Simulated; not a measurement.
## LuN: the effect of exact exchange

Crystal: LuN.

```xyz
2
Lattice="0.0000 2.3830 2.3830 2.3830 0.0000 2.3830 2.3830 2.3830 0.0000" Properties=species:S:1:pos:R:3 pbc="T T T"
Lu    0.0000    0.0000    0.0000
N     2.3830    2.3830    2.3830
```

Alike in all runs:

```yaml
Program: an electronic-structure code
Task: single point
Functional: HSE06 form with a typed share of exact exchange
Potentials_or_basis: built-in PAW
Cutoff: "420 eV (not typed: the program's choice for these potentials)"
k_mesh: 5 × 5 × 5
Occupations: fermi-dirac, width 0.05 eV
Spin: no spin polarisation
```

| exact exchange | gap on the mesh (eV) | pressure (GPa) |
| --- | --- | --- |
| 0.05 | 0.30 | 0.0 |
| 0.1 | 0.51 | -0.1 |
| 0.15 | ? | ? |
| 0.2 | 0.94 | -0.5 |
| 0.25 | 1.16 | -0.7 |
| 0.3 | 1.39 | -1.0 |
| 0.4 | 1.85 | -1.5 |
| 0.5 | 2.32 | -2.1 |

Q: What does the run with exact exchange 0.15 give?

A: gap on the mesh 0.73 eV; pressure -0.3 GPa.

Worked out: A straight line through the other rows of the gap on the mesh, of slope 4.49 eV per unit of exact exchange, gives 0.73 eV, against the run's 0.73. A parabola through the other rows of the pressure, of slope -3.75 GPa per unit of exact exchange there, gives -0.3 GPa, against the run's -0.3.

Caveats: all runs use coarse meshes; odd divisions of the mesh miss points on the zone boundary, where band edges often lie, so the gap on the mesh can be too wide; spin-orbit coupling is left out, which moves the levels of the heavy elements; the PAW data sets come from PBE, with cores solved anew for the run's functional, which leaves a small shift of forces and pressure; the thresholds are loose for stress.

A k mesh can miss the band edges.

Run times: 8 timed runs behind this (inputs of 2 atoms) needed 9.4 to 12 s of wall time each (median 10 s), on 2 threads of Arm Neoverse V2. Launch command: `dft run input.yaml --threads 2 --pin off --max-ram 5632MiB --backend cpu --events-out ev --progress --plain --runs-dir out`. The hosts were shared, and the program was a development build.
